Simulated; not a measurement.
# Straining ZrSc

Theory: DFT PBE, scalar-relativistic, plane waves, PAW. Run with 420 eV cutoff, 15×15×8 k-mesh, Gaussian smearing of 0.10 eV, no spin polarisation.

The relaxed crystal:

```
Zr Sc
1.0
     3.26746    0.00000    0.00000
    -1.63373    2.82970    0.00000
     0.00000    0.00000    5.14646
Zr Sc
1 1
Direct
  0.66667 0.33333 0.00000
  0.00000 0.00000 0.50000
```

Deformation: c alone is stretched, the rest of the cell is held and the atoms relax, all within the symmetry that the strain leaves. Energies are extrapolated to zero smearing.

| strain (%) | ΔE (meV/atom) | a (Å) | b (Å) | c (Å) |
| --- | --- | --- | --- | --- |
| -3.0 | 8.2 | 3.267 | 3.267 | 4.992 |
| -2.0 | 3.6 | 3.267 | 3.267 | 5.044 |
| -1.0 | 0.9 | 3.267 | 3.267 | 5.095 |
| +0.0 | 0.0 | 3.267 | 3.267 | 5.146 |
| +1.0 | 0.9 | 3.267 | 3.267 | 5.198 |
| +2.0 | 3.5 | 3.267 | 3.267 | 5.249 |
| +3.0 | 7.7 | 3.267 | 3.267 | 5.301 |

What stiffness (1/V) d²E/dε² at zero strain does a cubic fit over all points give?

A cubic fit gives (1/V) d²E/dε² = 119 GPa at zero strain (the elastic constant along c at held a and b).

Timing: 7 of the runs behind this (PBE single point; inputs of 2 atoms) took 7.8 to 9.7 s of wall time each (median 8.4 s), on one thread (processor not recorded). The program was a development build.
